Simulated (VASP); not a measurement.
The system is InAs.

```
CELL_PARAMETERS angstrom
4.31140 0.00000 0.00000
-2.15570 3.73378 0.00000
0.00000 0.00000 7.08879
ATOMIC_POSITIONS crystal
In 0.33333 0.66667 0.00059
In 0.66667 0.33333 0.50059
As 0.33333 0.66667 0.37491
As 0.66667 0.33333 0.87491
```

Measurements of this composition are mostly on another form, of space group No. 216.

| Item | Value |
| --- | --- |
| Program | VASP 6.6.1 |
| Task | relaxation of cell and atoms |
| Functional | optPBE-vdW |
| Potentials or basis | VASP PAW PBE potentials, release 64 (In_d, As) |
| Cutoff | 600 eV |
| k mesh | 7 × 7 × 4 |
| Occupations | fermi-dirac, width 0.05 eV |
| Spin | no spin polarisation |

At the start: pressure 2.8 GPa; volume 28.53 Å³/atom.

Task: Where does the relaxation end?

Result: Over 7 steps the energy falls by 12.5 meV/atom and the volume is 30.05 Å³/atom (+5.3 %); space group P6_3mc (No. 186, to 0.05 Å).

The path:
| step | energy change (eV) | largest force (eV/Å) | pressure (GPa) | volume (Å³) |
| --- | --- | --- | --- | --- |
| 1 | 0.0000 | 0.0205 | 2.78 | 114.11 |
| 2 | -0.0441 | 0.0062 | -0.62 | 122.49 |
| 3 | -0.0501 | 0.0019 | -0.06 | 120.30 |
| 4 | -0.0501 | 0.0025 | 0.05 | 120.15 |
| 5 | -0.0501 | 0.0002 | 0.03 | 120.15 |
| 6 | -0.0501 | 0.0018 | 0.04 | 120.15 |
| 7 | -0.0501 | 0.0009 | 0.02 | 120.20 |

Final structure:
```yaml
crystal:
  lattice:
    - [4.38542, 0.00000, 0.00000]
    - [-2.19271, 3.79788, 0.00000]
    - [0.00000, 0.00000, 7.21668]
  atoms:
    - { symbol: In, position: [0.33333, 0.66667, 0.00071] }
    - { symbol: In, position: [0.66667, 0.33333, 0.50071] }
    - { symbol: As, position: [0.33333, 0.66667, 0.37479] }
    - { symbol: As, position: [0.66667, 0.33333, 0.87479] }
```

Caveat: the PAW data sets were made with another functional, which shifts forces and pressure a little.

Time and hardware: the optPBE-vdW cell relaxation behind this (4 atoms in its input) needed 11 min of wall time on one MPI rank of Intel Xeon Platinum 8488C (Sapphire Rapids). Command: `mpirun -np 1 vasp_std > vasp.out`. The host was shared with other jobs.
